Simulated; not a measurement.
Level of theory: DFT PBE, scalar-relativistic, plane waves, PAW. Settings: cutoff 420 eV, Γ-centred meshes no coarser than 0.19 Å⁻¹ for metals and 0.3 Å⁻¹ for insulators (2π included), Gaussian smearing.

These are static lattice energies at zero pressure. Larger cells and other orderings weren't all tried, so the list isn't exhaustive. No run is spin-polarised.

5 distinct structures were compared, and 3 of them are shown here.

Problem. Order these relaxed structures of RbBr by energy, lowest first, with the energy over the lowest of them.
A.

```xyz
2
Lattice="4.1929 0.0000 0.0000 0.0000 4.1929 0.0000 0.0000 0.0000 4.1929" Properties=species:S:1:pos:R:3 pbc="T T T"
Rb    0.0000    0.0000    0.0000
Br    2.0965    2.0965    2.0965
```

B.

```xyz
4
Lattice="2.2316 -6.6268 0.0000 2.2316 6.6268 0.0000 0.0000 0.0000 5.4276" Properties=species:S:1:pos:R:3 pbc="T T T"
Rb    2.2316   -5.0499    1.3569
Rb    2.2316    5.0499    4.0707
Br    2.2316   -1.5846    1.3569
Br    2.2316    1.5846    4.0707
```

C.

```xyz
2
Lattice="0.0000 3.5087 3.5087 3.5087 0.0000 3.5087 3.5087 3.5087 0.0000" Properties=species:S:1:pos:R:3 pbc="T T T"
Rb    0.0000    0.0000    0.0000
Br    3.5087    3.5087    3.5087
```

Solution. C (0 meV/atom), B (46 meV/atom), A (55 meV/atom).

Run times: 14 of the runs behind this (PBE cell relaxation; inputs of 2 to 6 atoms) took 1.2 to 57 s of wall time each (median 5.8 s), on 1 to 4 threads of various AMD EPYC, Arm Neoverse and Intel Xeon processors (where recorded). Some hosts were shared, so the times are rough. The program was a development build.
